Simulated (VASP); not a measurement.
Set up this calculation in VASP 6.6.1, as the native input.

* Task: single point
* Functional: PBE
* Potentials or basis: VASP PAW PBE potentials, release 64 (W_sv, Te)
* Cutoff: 520 eV
* k mesh: 8 × 5 × 2
* Occupations: gaussian, width 0.014 eV
* Spin: no spin polarisation
* Further INCAR settings: ALGO = Normal; EDIFF = 1e-06; NBANDS = 64

The structure of Te2W lies in POSCAR:

```
Te2W
1.0
    3.4960000000      0.0000000000      0.0000000000
    0.0000000000      6.2820000000      0.0000000000
    0.0000000000      0.0000000000     14.0700000000
W Te
4 8
Direct
    0.0000000000      0.9005000000      0.5000000000
    0.5000000000      0.0995000000      0.0000000000
    0.5000000000      0.5414000000      0.5149000000
    0.0000000000      0.4586000000      0.0149000000
    0.5000000000      0.8002000000      0.3600000000
    0.0000000000      0.1998000000      0.8600000000
    0.0000000000      0.8517000000      0.1107000000
    0.5000000000      0.1483000000      0.6107000000
    0.5000000000      0.3559000000      0.1551000000
    0.0000000000      0.6441000000      0.6551000000
    0.0000000000      0.2941000000      0.4035000000
    0.5000000000      0.7059000000      0.9035000000
```

One way to write it, as run:

INCAR

```
SYSTEM = Te2W
ALGO = Normal ; EDIFF = 1E-6
ENCUT = 520 ; GGA = PE
ISIF = 2 ; ISMEAR = 0
LASPH = .TRUE. ; LCHARG = .FALSE.
LREAL = .FALSE. ; LWAVE = .FALSE.
NBANDS = 64 ; NELM = 60
PREC = Accurate ; SIGMA = 0.014
```

KPOINTS

```
k-points
0
G
  8 5 2
  0 0 0
```

Potentials or basis: VASP PAW PBE potentials, release 64 (W_sv, Te).

Launch:

```console
$ cat potpaw_PBE.64/W_sv/POTCAR potpaw_PBE.64/Te/POTCAR > POTCAR
$ mpirun -np 1 vasp_std > vasp.out
```

It gave:

```yaml
Pressure: 2.5 GPa
Largest_force: 0.235 eV/Å
Band_gap_on_the_k_mesh: none (metal or under the smearing width)
```

Caveat: this functional lacks dispersion, which binds the layers, so the pressure and a relaxed spacing across them are unreliable.

It took 13 min on 1 thread of Intel(R) Xeon(R) Platinum 8488C (Sapphire Rapids), with other jobs on the host, peak memory 0.65 GiB.
